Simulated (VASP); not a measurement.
Cu3AsSe4, 8 atoms in the cell. Symmetry: I-42m, No. 121, tetragonal system. The conventional cell has a = 5.481 Å, b = 5.481 Å, c = 10.868 Å, α = 90.00°, β = 90.00°, γ = 90.00°. Cu (site symmetry -4) is surrounded by 4 Se at 2.33 Å. Cu (site symmetry -42m) is surrounded by 4 Se at 2.35 Å. As (site symmetry -42m) is surrounded by 4 Se at 2.45 Å. Around Se (site symmetry m) lie 3 Cu at 2.33 to 2.35 Å and 1 As at 2.45 Å. The cell comes from a database or a generator and needn't be the stable form of this composition.

* Program: VASP 6.6.1
* Task: relaxation of cell and atoms
* Functional: LDA
* Potentials or basis: VASP PAW LDA potentials, release 64 (Cu, As, Se)
* Cutoff: 600 eV
* k mesh: 10 × 10 × 10
* Occupations: methfessel-paxton, width 0.1 eV
* Spin: no spin polarisation
* Further INCAR settings: ALGO = Normal; EDIFF = 1e-07; IBRION = 2; EDIFFG = -0.005; NSW = 90; ISIF = 3

Potentials or basis: VASP PAW LDA potentials, release 64 (Cu, As, Se).

Launch:

```bash
$ cat potpaw_LDA.64/Cu/POTCAR potpaw_LDA.64/As/POTCAR potpaw_LDA.64/Se/POTCAR > POTCAR
$ mpirun -np 4 vasp_std > vasp.out
```

Hardware: 4 MPI ranks on Intel(R) Xeon(R) Platinum 8488C (Sapphire Rapids), with other jobs on the host.

Problem. Estimate the wall time of this run.

Solution. Wall time 9.9 min on 4 MPI ranks on Intel(R) Xeon(R) Platinum 8488C (Sapphire Rapids) (shared host), peak memory 0.83 GiB a rank. Counts: scf iterations 26, k points 102, ion steps 2.
